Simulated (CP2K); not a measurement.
Runs of CP2K 2026.2 on SnSe. It takes space group Fm-3m (No. 225, cubic). The conventional cell has a = 6.020 Å, b = 6.020 Å, c = 6.020 Å, α = 90.00°, β = 90.00°, γ = 90.00°. Around Sn (site symmetry m-3m) lie 6 Se at 3.01 Å. Se (site symmetry m-3m) has 6 Sn at 3.01 Å as nearest neighbours. Measurements of this composition are mostly on another form, of space group No. 62.

```csv
level,cutoff of the non-local correlation (Ry),gap on the mesh (eV),pressure (GPa),relaxed volume (Å³/atom)
BEEF-vdW,300,0.11,0.0,28.58
PBE,-,0.44,0.0,27.92
LDA,-,(c),0.0,(b)
PBEsol,-,0.70,0.0,(a)
```

Alike in all rows: task relaxation of cell and atoms; potentials or basis POTENTIAL_UZH Sn GTH-PBE-q4, Se GTH-PBE-q6; TZVP-MOLOPT-PBE-GTH basis; no spin polarisation; cell relaxed; k mesh 6 × 6 × 6; smearing fermi-dirac 0.05 eV.

**Question.** Fill in the values left out.

**Answer.** (a) 27.19; (b) 27.16; (c) 0.71.

Caveats: spin-orbit coupling is left out, which moves the levels of the heavy elements; the basis of atomic orbitals isn't converged, which shifts pressures, moduli and gaps; the potentials were made for another functional, which shifts forces and pressure (some runs); the run breaks the cell's symmetry a little (some runs).

A k mesh can miss the band edges, and the runs leave out spin-orbit coupling on Se, Sn.

Wall-clock times with 2 atoms in the input: LDA cell relaxation, 39 s; PBEsol cell relaxation, 54 s; PBE cell relaxation, 70 s; BEEF-vdW cell relaxation, 79 s. They ran on one thread of Arm Neoverse V1. Launch command: `OMP_NUM_THREADS=1 cp2k.psmp -i snse_vcrelax.inp -o snse_vcrelax.out`. This isn't a like-for-like benchmark. The hosts were shared with other jobs, which can slow a run.
